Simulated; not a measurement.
**Te₂Ru: do energies and stresses tell the same story?**

Method: DFT LDA, scalar-relativistic, plane waves, PAW.

Plane waves to 420 eV, a k mesh through Γ of 8×6×10 on the computed 6-atom cell and Gaussian smearing (0.02 eV); no spin polarisation.

Relaxed cell: Pnnm, a = 5.235 Å, b = 6.347 Å, c = 3.992 Å, α = 90.00°, β = 90.00°, γ = 90.00°, 6 atoms in the primitive cell. Whether it is the stable form of this composition wasn't checked.

Energies at zero smearing and pressures from the stress tensor, at volumes with shape and atoms relaxed:
```json
{"V (Å³/atom)": "20.782", "E − E(first) (meV/atom)": "0.00", "P (GPa)": "9.28"}
{"V (Å³/atom)": "21.446", "E − E(first) (meV/atom)": "-27.64", "P (GPa)": "4.23"}
{"V (Å³/atom)": "22.109", "E − E(first) (meV/atom)": "-36.11", "P (GPa)": "-0.01"}
{"V (Å³/atom)": "22.772", "E − E(first) (meV/atom)": "-28.51", "P (GPa)": "-3.55"}
{"V (Å³/atom)": "23.436", "E − E(first) (meV/atom)": "-7.49", "P (GPa)": "-6.51"}
```

Task: Check P = −dE/dV between neighbouring volumes, and get the bulk modulus from the pressures alone.

Result: With 1 eV/Å³ = 160.2 GPa:
| middle V (Å³/atom) | −ΔE/ΔV (GPa) | mean P (GPa) |
| --- | --- | --- |
| 21.114 | 6.678 | 6.753 |
| 21.777 | 2.045 | 2.107 |
| 22.441 | -1.835 | -1.782 |
| 23.104 | -5.077 | -5.033 |

The two differ by 0.08 GPa at most. The mean of two end pressures misses the average over a step by about ΔV² P″/12, up to 0.07 GPa here; with that taken off 0.00 GPa remains. Around V = 22.109 Å³/atom, the two neighbours give B = −V ΔP/ΔV = 22.109 × 7.78 / 1.327 = 129.7 GPa, against B0 = 128.9 GPa from the Birch–Murnaghan fit of the energies.

Wall times with 6 atoms in the input, where recorded: LDA fixed-volume relaxation (4 runs), 3.2 to 3.4 min each; LDA single point, 3.9 min; LDA cell relaxation, 5.3 min. They ran on one thread of Arm Neoverse V2. Launch command: `dft run input.yaml --threads 1 --pin off --max-ram 2560MiB --backend cpu --events-out ev --progress --plain --runs-dir out`. Each time covers all that its run computed. The hosts were shared, so the times are rough. The program was a development build.
